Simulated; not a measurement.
# ZnSe: from supercell energies to defect levels (H interstitial)

These are results of DFT PBE, scalar-relativistic, plane waves, PAW, not measurements. Settings: 420 eV cutoff, 2×2×2 k-mesh, shifted by half a step, Gaussian smearing of 0.01 eV, collinear spin in charge 0 alone.

Host crystal, relaxed:

```cif
data_structure
_symmetry_space_group_name_H-M 'P 1'
_symmetry_Int_Tables_number 1
_cell_length_a 4.0530
_cell_length_b 4.0530
_cell_length_c 4.0530
_cell_angle_alpha 60.000
_cell_angle_beta 60.000
_cell_angle_gamma 60.000
_cell_volume 47.08
loop_
_atom_site_label
_atom_site_type_symbol
_atom_site_fract_x
_atom_site_fract_y
_atom_site_fract_z
_atom_site_occupancy
Zn1 Zn 0.00000 0.00000 0.00000 1
Se1 Se 0.75000 0.75000 0.75000 1
```

The H interstitial was set at (0.250, 0.250, 0.250) of the host cell, in a supercell of 32 sites (753 Å³), relaxed at fixed cell in each charge q, from a start with the atoms near it displaced at random. In charges +1, 0, -1 some atom moved by up to 2.4 Å, so the relaxed defect can differ in kind from the start: near the site, 4 Zn at 2.48 Å, 6 Se at 2.87 Å became 1 Se at 1.49 Å, 1 Zn at 2.09 Å (charge +1); 1 Zn at 1.78 Å, 1 Zn at 2.67 Å, 1 Se at 2.68 Å, 2 Zn at 2.69 Å, 2 Se at 2.69 Å (charge 0); 1 Zn at 1.74 Å, 1 Zn at 1.77 Å (charge -1). The host's Kohn–Sham gap is 1.15 eV and its static dielectric constant 10.8 (mean). For each charge: the supercell's free energy over the neutral one with q electrons exchanged at the valence band top, F(q) − F(0) + qE_v; the image-charge term; and the term that aligns the potential far from the defect with the host's.

| q | F(q) − F(0) + qE_v (eV) | image charge (eV) | alignment (eV) |
| --- | --- | --- | --- |
| +1 | -1.958 | 0.212 | 0.005 |
| 0 | 0.000 | 0.000 | 0.000 |
| -1 | 0.517 | 0.212 | -0.063 |

Q: Add the terms and find the levels between neighbouring charges, ε(q/q′) = [A(q′) − A(q)]/(q − q′), with and without the two corrections.

A: A(q): -1.741 eV for +1, 0.000 eV for 0, 0.666 eV for -1.
```csv
level,corrected (eV over E_v),uncorrected (eV)
(+1/0),1.74,1.96
(0/-1),0.67,0.52
```

As a check, a point charge in a simple cubic cell of this volume has q²αe²/(2εL) = 0.208 q² eV (e² = 14.40 eV Å, α = 2.837, L = 9.10 Å); the shape of the real cell can change it somewhat. The term grows as q², so it pushes donor levels down and acceptor levels up.

Q: Which of these charges is lowest with the Fermi level at the valence band top, at mid-gap and at the conduction band bottom?

A: The line A(q) + qE_F that lies lowest gives the charge: +1 at E_F = 0.00 eV, +1 at E_F = 0.58 eV, +1 at E_F = 1.15 eV. The level (+1/0) lies above (0/-1), so charge 0 is never the lowest: a negative-U pattern, with a direct (+1/-1) level at 1.20 eV, outside this gap. (+1/0) falls outside this Kohn–Sham gap, so the change of charge isn't reached within it; the real gap is usually wider and may hold a localised level, while a level that comes from a carrier in the host's bands only marks the band edge and moves with it. Charges beyond those computed could lie lower near the band edges.

Q: The neutral defect forms at 2.18 eV with atoms taken from and returned to the elements. What are the formation energies at those three Fermi levels, and what share of sites would hold the defect at 1200 K with E_F at mid-gap, if the host still stood at that temperature?

A: E_f = E_f(0) + A(q) + qE_F = 0.43, 1.01, 1.59 eV. In the dilute limit the share is exp(−E_f/k_BT) = exp(−1.012/0.1034) = 5.6×10⁻⁵, leaving out degeneracy and vibrational entropy. This is the H-rich limit; a poorer supply of H, or a competing compound of it, raises E_f. The small cell and the narrow Kohn–Sham gap leave errors of tenths of an eV or more, which change the share by orders of magnitude.

Hydrogen changes partner with its charge. As a proton it bonds to the anion, with an Se–H distance of 1.49 Å typical of a covalent bond, because the filled Se 4p states supply the electron pair. As a hydride it turns to the electropositive cations, and its two similar Zn distances, 1.74 and 1.77 Å, suggest a bridge held by a shared pair. Each charged state thus gains bonding and relaxation energy that the neutral one, with its odd electron, largely lacks, which probably drives the negative-U ordering. The size of that effect is less certain, since the neutral cell's odd electron may partly occupy conduction states, whose filling in a small cell would raise its energy.

Among the charges computed, the positive one is favoured in p-type material, where hydrogen would act as a donor and compensate acceptors, in line with its known passivating role in ZnSe. Shallow donor behaviour in n-type material doesn't follow, because the (+1/-1) level lies too close to the conduction band edge to decide it.

Timing: 7 of the runs behind this (inputs of 2 to 33 atoms) needed 4.1 s to 6.8 min of wall time each (median 12 s), on 1 to 4 threads of Intel Xeon 6975P-C (Granite Rapids) or Intel Xeon Platinum 8488C (Sapphire Rapids), where recorded. Of these: PBE single point (32 atoms), 12 s on 4 threads; PBE relaxation (3 runs, 33 atoms), 4.1 to 6.8 min each on 4 threads. Launch command of the longest: `dft run input.yaml --threads 4 --pin off --max-ram 10240MiB --backend cpu --events-out ev --progress --plain --runs-dir out`. Each time covers all that its run computed. Some machines were shared, so the times are rough. The program was a development build.
